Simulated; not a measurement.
Computed with DFT PBEsol, scalar-relativistic, plane waves, PAW.

Plane waves to 420 eV, a k mesh through Γ of 14×14×8 on the computed 2-atom cell and Gaussian smearing (0.10 eV); no spin polarisation.

Structure with the computed forces (eV/Å) in the last three columns:

```xyz
2
Lattice="1.5293 -2.1494 0.0055 1.5237 2.1455 -0.0169 -0.0162 -0.0224 4.3276" Properties=species:S:1:pos:R:3:forces:R:3 pbc="T T T" pressure_GPa=33.06
Mo    0.0081    0.0226    0.0158   -0.1090   -0.3850   -0.6960
W     1.5103   -0.0357    2.1423    0.1090    0.3850    0.6960
```

Stress tensor (GPa, compression positive):

```
32.61  0.37  1.35
 0.37 34.18  2.37
 1.35  2.37 32.39
```

Spin–orbit coupling is left out, which can shift energies with elements as heavy as these.

Cost: the PBEsol single point behind this (2 atoms in its input) needed 2 min of wall time on one thread (processor not recorded). The program was a development build.
